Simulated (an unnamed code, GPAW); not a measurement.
## A script for InCl (GLLB-SC)

These are simulated results from GPAW 26.7.0, not measurements. The cell began as a database structure and was relaxed with r2SCAN+rVV10 in plane waves (unnamed code). All runs are without spin polarisation.

The symmetry is Cmcm (No. 63, orthorhombic); conventional cell a = 4.196 Å, b = 12.124 Å, c = 4.428 Å, 28.16 Å³ an atom. In has 5 Cl at 2.81–3.12 Å; Cl has 5 In at 2.81–3.12 Å.

GLLB-SC is a model potential. Its fundamental gap is the Kohn-Sham gap plus a derivative discontinuity, which the script evaluates at the band edges among the listed k points. Its total energy isn't variational and serves nothing here.

run.py reads:

```python
import json
from ase import Atoms
from gpaw import GPAW, PW, FermiDirac

atoms = Atoms(['In', 'In', 'Cl', 'Cl'],
              cell=[[2.09778716, -6.06216294, 0.0], [2.09778716, 6.06216294, 0.0], [0.0, 0.0, 4.42833781]],
              scaled_positions=[[0.392427367, 0.607572633, 0.257887549], [0.607572633, 0.392427367, 0.757887549], [0.160423511, 0.839576489, 0.258112451], [0.839576489, 0.160423511, 0.758112451]],
              pbc=True)
calc = GPAW(mode=PW(400), xc='GLLBSC', kpts={'size': (4, 4, 4), 'gamma': True},
            occupations=FermiDirac(0.02), maxiter=100, legacy_gpaw=True, txt='gpaw.txt')
atoms.calc = calc
res = {'energy': atoms.get_potential_energy(force_consistent=True)}
res['electrons'] = calc.get_number_of_electrons()
res['k'] = calc.get_ibz_k_points().tolist()
res['levels'] = [calc.get_eigenvalues(kpt=i).tolist() for i in range(len(res['k']))]
points = [[0.0, 0.0, 0.0], [-0.5, 0.5, 0.0], [-0.279937, 0.720063, 0.0], [0.279937, 0.279937, 0.0], [0.0, 0.0, 0.5], [0.279937, 0.279937, 0.5], [-0.279937, 0.720063, 0.5], [-0.5, 0.5, 0.5], [0.0, 0.5, 0.0], [0.260417, 0.260417, 0.0], [-0.5, -0.5, 0.335938], [0.22395, 0.22395, 0.0]]
bands = calc.fixed_density(kpts=points, symmetry='off', nbands=round(res['electrons']) // 2 + 6, convergence={'bands': -2}, txt='bands.txt')
res['points'] = [bands.get_eigenvalues(kpt=i).tolist() for i in range(len(points))]
homo, lumo = bands.get_homo_lumo()
potential = calc.hamiltonian.xc.response.calculate_discontinuity_potential(homo, lumo)
res['discontinuity'] = bands.hamiltonian.xc.response.calculate_discontinuity(potential)
json.dump(res, open('results.json', 'w'))
print('free energy (eV):', round(res['energy'], 5))
```

Command: `python run.py`.

The log gpaw.txt, trimmed of paths, versions and times, then the last line on the terminal. An iter line gives the energy in eV and the logarithms of the changes of orbitals (plane waves alone) and density (c: converged):

```
___ ___ ___ _ _ _
 |   |   |_  | | | |

 | | | | | . | | | |

 |__ |  _|___|_____|  26.7.0
 |___|_|

Input parameters:
  kpts: {gamma: True,
         size: (4, 4, 4)}
  maxiter: 100
  mode: {ecut: 400.0,
         name: pw}
  occupations: {fixmagmom: False,
                name: fermi-dirac,
                width: 0.02}
  xc: GLLBSC

System changes: positions, numbers, cell, pbc, initial_charges, initial_magmoms

Initialize ...

species:
  In:
    name:    Indium
    Z:       49.0
    valence: 13
    core:    36
    charge:  0.0  # [|e|]
    compensation charges:
      type: gauss
      rc: 0.36  # [Å]
      lmax: 2
    cutoffs:
      filter: 2.09  # [Å]
      core: 2.48  # [Å]
    projectors
    | kind |    occ | energy [eV] | rcut [Å] |

    |------|--------|-------------|----------|

    |   5s |  2.000 |      -8.515 |    1.185 |

    |   5p |  1.000 |      -2.998 |    1.244 |

    |   4d | 10.000 |     -19.723 |    1.148 |

    |    s |        |      18.697 |    1.185 |

    |    p |        |      24.213 |    1.244 |

    |    d |        |       7.489 |    1.148 |

    Using partial waves for In as LCAO basis

  Cl:
    name:    Chlorine
    Z:       17.0
    valence: 7
    core:    10
    charge:  0.0  # [|e|]
    compensation charges:
      type: gauss
      rc: 0.25  # [Å]
      lmax: 2
    cutoffs:
      filter: 1.40  # [Å]
      core: 1.49  # [Å]
    projectors
    | kind |    occ | energy [eV] | rcut [Å] |

    |------|--------|-------------|----------|

    |   3s |  2.000 |     -24.525 |    0.794 |

    |   3p |  5.000 |     -12.463 |    0.794 |

    |    s |        |       2.686 |    0.794 |

    |    p |        |      14.748 |    0.794 |

    |    d |        |       0.000 |    0.794 |

    Using partial waves for Cl as LCAO basis

Reference energy: -344875.922946  # eV

Spin-paired calculation

Convergence criteria:
 Maximum [total energy] change in last 3 cyles: 0.0005 eV / valence electron
 Maximum integral of absolute [dens]ity change: 0.0001 electrons / valence electron
 Maximum integral of absolute [eigenst]ate change: 4e-08 eV^2 / valence electron
 Maximum number of scf [iter]ations: 100
 (Square brackets indicate name in SCF output, whereas a 'c' in
 the SCF output indicates the quantity has converged.)

Symmetries present (total): 2

  ( 1  0  0)  ( 0 -1  0)
  ( 0  1  0)  (-1  0  0)
  ( 0  0  1)  ( 0  0  1)

64 k-points: 4 x 4 x 4 Monkhorst-Pack grid + [1/8,1/8,1/8]
24 k-points in the irreducible part of the Brillouin zone
       k-points in crystal coordinates                weights
   0:     0.00000000    0.00000000    0.00000000          1/64
   1:     0.00000000    0.00000000    0.25000000          2/64
   2:     0.00000000    0.00000000    0.50000000          1/64
   3:     0.25000000   -0.25000000   -0.25000000          2/64
   4:     0.25000000   -0.25000000    0.00000000          2/64
   5:     0.25000000   -0.25000000    0.25000000          2/64
   6:     0.25000000   -0.25000000    0.50000000          2/64
   7:     0.25000000    0.00000000   -0.25000000          4/64
   8:     0.25000000    0.00000000    0.00000000          4/64
   9:     0.25000000    0.00000000    0.25000000          4/64
          ...
  23:     0.50000000    0.50000000    0.50000000          1/64

Wave functions: Plane wave expansion
  Cutoff energy: 400.000 eV
  Number of coefficients (min, max): 2024, 2059
  Pulay-stress correction: 0.000000 eV/Ang^3 (de/decut=0.000000)
  Using FFTW library
  ScaLapack parameters: grid=1x1, blocksize=None
  Wavefunction extrapolation:
    Improved wavefunction reuse through dual PAW basis

Occupation numbers: Fermi-Dirac:
  width: 0.0200  # eV

Eigensolver
   Davidson(niter=2)

Densities:
  Coarse grid: 30*30*21 grid
  Fine grid: 60*60*42 grid
  Total Charge: 0.000000

Density mixing:
  Method: separate
  Backend: msr1
  Linear mixing parameter: 0.05
  old densities: 10
  Width of damping distribution: 1.1
  Damping of long wavelength oscillations: 20

Hamiltonian:
  XC and Coulomb potentials evaluated on a 60*60*42 grid
  Using the GLLBSC Exchange-Correlation functional
  External potential:
    NoExternalPotential

XC parameters: GLLBSC functional being used consists of
  -----------------------------------------------------------------------
  | Weight | Module     | Description                                   |

  -----------------------------------------------------------------------
  |  1.000 | SCREENING  | GGA_X_PBE_SOL with 2 nearest neighbor stencil |

  |  1.000 | RESPONSE   | eps=0.0500 eV                                 |

  |  1.000 | XC         | GGA_C_PBE_SOL with 2 nearest neighbor stencil |

  -----------------------------------------------------------------------

Total number of cores used: 1

Number of atoms: 4
Number of atomic orbitals: 26
Number of bands in calculation: 26
Number of valence electrons: 40
Bands to converge: occupied

... initialized

Initializing position-dependent things.

Density initialized from atomic densities
Creating initial wave functions:
  26 bands from LCAO basis set
Positions:
   0 In     2.097787    1.304246    1.142013    ( 0.0000,  0.0000,  0.0000)
   1 In     2.097787   -1.304246    3.356182    ( 0.0000,  0.0000,  0.0000)
   2 Cl     2.097787    4.117136    1.143009    ( 0.0000,  0.0000,  0.0000)
   3 Cl     2.097787   -4.117136    3.357178    ( 0.0000,  0.0000,  0.0000)

Unit cell:
           periodic     x           y           z      points  spacing
  1. axis:    yes    2.097787   -6.062163    0.000000    30     0.1322
  2. axis:    yes    2.097787    6.062163    0.000000    30     0.1322
  3. axis:    yes    0.000000    0.000000    4.428338    21     0.2109

  Lengths:   6.414868   6.414868   4.428338
  Angles:   90.000000  90.000000 141.824054

Effective grid spacing dv^(1/3) = 0.1813

iter:   1   -16.181377
iter:   2   -14.011083   -0.91  -1.24
iter:   3   -13.908175   -2.00  -1.34
iter:   4   -13.073036   -1.48  -1.46
iter:   5   -13.256267   -2.53  -1.65
iter:   6   -12.909607   -2.51  -1.82
iter:   7   -13.011234   -3.23  -1.98
iter:   8   -12.959205   -3.59  -2.18
iter:   9   -12.985888   -4.30  -2.55
iter:  10   -12.966828   -4.19  -2.53
iter:  11   -12.969740c  -4.62  -2.80
iter:  12   -12.963397c  -4.72  -3.06
iter:  13   -12.960336c  -5.88  -3.71
iter:  14   -12.957281c  -6.31  -3.83
iter:  15   -12.957368c  -7.50c -4.73c

Converged after 15 iterations.

Energy contributions relative to reference atoms: (reference = -344875.922946)

Kinetic:        +69.186487
Potential:      -65.855222
External:        +0.000000
XC:             -17.122678
Entropy (-ST):   -0.000000
Local:           +0.834045
SIC:             +0.000000
--------------------------
Free energy:    -12.957368
Extrapolated:   -12.957368

GLLBSC response reference energy: 3.42063 eV (from HOMO)

Showing only first 2 kpts
 Kpt  Band  Eigenvalues  Occupancy
  0    18      0.02729    2.00000
  0    19      2.27907    2.00000
  0    20      6.98769    0.00000
  0    21      7.61656    0.00000

  1    18      0.99006    2.00000
  1    19      2.39748    2.00000
  1    20      6.06589    0.00000
  1    21      7.45370    0.00000

Fermi level: 4.08666

Gap: 1.438 eV
Transition (v -> c):
  (s=0, k=11, n=19, [0.25, 0.25, 0.00]) -> (s=0, k=11, n=20, [0.25, 0.25, 0.00])
No difference between direct/indirect transitions

free energy (eV): -12.95737
```

The gap in the log is over the mesh alone; results.json adds the listed points. GLLB-SC gives a gap of 1.84 eV (1.290 eV Kohn-Sham over the listed points plus 0.553 eV discontinuity). On the same cell, plane-wave PBE (unnamed code, 6×6×6 k points and the special points) gives a gap of 1.03 eV and r2SCAN a gap of 1.20 eV; on shared hosts these took about 20 and 38 core-seconds on the 4-atom cell. Semilocal gaps usually lie below measured ones.

No spin-orbit coupling is included; it can move band edges with weight on the heavy atoms by tenths of an eV.
